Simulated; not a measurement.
# NiH2O2 (P-3m1): magnetic orders compared

The task here is to estimate one member of a computed series from the others.

Computed with an electronic-structure code (DFT PBE+U (U_eff = 6.2 eV on Ni 3d), scalar-relativistic, plane waves, PAW, unless a step's input says otherwise).

The runs add the D3(BJ) dispersion term to the functional named.

1 further run of the same task is left out (set aside as unsound or not needed).

**The system as given**

Symmetry: P-3m1, No. 164, trigonal system. Conventional cell: a = 3.195 Å, b = 3.195 Å, c = 4.411 Å, α = 90.00°, β = 90.00°, γ = 120.00°. Ni (site symmetry -3m) is surrounded by 6 O at 2.11 Å. H (site symmetry 3m) has 1 O at 0.97 Å as nearest neighbours. O (site symmetry 3m) is surrounded by 1 H at 0.97 Å.

Structure file:

```
CELL_PARAMETERS angstrom
3.19521 0.00000 0.00000
-1.59761 2.76714 0.00000
0.00000 0.00000 4.41087
ATOMIC_POSITIONS crystal
Ni 0.00000 0.00000 0.00000
H 0.33333 0.66667 0.45321
H 0.66667 0.33333 0.54679
O 0.33333 0.66667 0.23295
O 0.66667 0.33333 0.76705
```

At PBE+U (U_eff = 6.2 eV on Ni 3d), an earlier run found 1.89 GPa for this cell of 7.800 Å³/atom (10×10×6 mesh).

Set-up of the first run:

input.yaml reads:

```yaml
crystal:
  lattice:
    - [3.1952149933, 0.0, 0.0]
    - [-1.5976074966, 2.7671373547, 0.0]
    - [0.0, 0.0, 8.8217341337]
  atoms:
    - { symbol: Ni, position: [0.0, 0.0, 0.0], spin: 2.0 }
    - { symbol: H, position: [0.3333333333, 0.6666666667, 0.2266067835] }
    - { symbol: H, position: [0.6666666667, 0.3333333333, 0.2733932165] }
    - { symbol: O, position: [0.3333333333, 0.6666666667, 0.1164764574] }
    - { symbol: O, position: [0.6666666667, 0.3333333333, 0.3835235426] }
    - { symbol: Ni, position: [0.0, 0.0, 0.5], spin: -2.0 }
    - { symbol: H, position: [0.3333333333, 0.6666666667, 0.7266067835] }
    - { symbol: H, position: [0.6666666667, 0.3333333333, 0.7733932165] }
    - { symbol: O, position: [0.3333333333, 0.6666666667, 0.6164764574] }
    - { symbol: O, position: [0.6666666667, 0.3333333333, 0.8835235426] }
basis:
  ecutwfc: 420
  ecutrho_ratio: 4
kpoints:
  mp_grid: { grid: [5, 5, 2] }
hamiltonian:
  xc: pbe
  hubbard: { sites: [{ species: Ni, l: d, u_eff: 6.2 }] }
  dispersion: d3bj
scf:
  occupations: { method: gaussian, width: 0.05 }
output:
  forces: true
  stress: true
  eigenvalues: true
  populations: true
  hubbard: { sites: [{ species: Ni, l: d }] }
magnetization:
  spin_polarized: true
```

The run is started by

```
$ dft run input.yaml --threads 4 --pin off --max-ram 10240MiB --backend cpu --events-out ev --progress --plain --runs-dir out
```

Among the steps run: Coarse mesh, to find the state of the open shells; Antiferromagnetic, propagation vector (0, 0, 1/2); Antiferromagnetic, propagation vector (0, 1/2, 0); Antiferromagnetic, propagation vector (0, 1/2, 1/2).

One of the session's tables, all rows but one given; the rest of the session is left out.

```
                                              order  gap on the mesh (eV)
                                      ferromagnetic                  3.21
  antiferromagnetic, propagation vector (0, 0, 1/2)                  3.49
  antiferromagnetic, propagation vector (0, 1/2, 0)                  3.40
antiferromagnetic, propagation vector (0, 1/2, 1/2)                     ?
```

Estimate the missing values for antiferromagnetic, propagation vector (0, 1/2, 1/2).

As computed: gap on the mesh (eV): 3.28. In the column «gap on the mesh (eV)» it lies between ferromagnetic (3.21) and antiferromagnetic, propagation vector (0, 1/2, 0) (3.40).

To keep in mind: Only these orders were tried, at zero temperature; the one found in experiment may not be among them. Warnings in the runs' records: dispersion switch in reach, stability check not made, relaxed geometry near dispersion switch, end state compared.

Time and hardware: 8 of the runs behind this (inputs of 5 to 10 atoms) took 2 to 39 s of wall time each (median 4.7 s), on 4 threads of Intel Xeon Platinum 8488C (Sapphire Rapids). For example: PBE+U+D3(BJ) single point (4 runs, 10 atoms), 2 to 7.3 s each; PBE+U+D3(BJ) fixed-volume relaxation (2 runs, 5 to 10 atoms), 5.2 to 39 s each. This isn't a like-for-like benchmark. The hosts were shared, and the program was a development build.
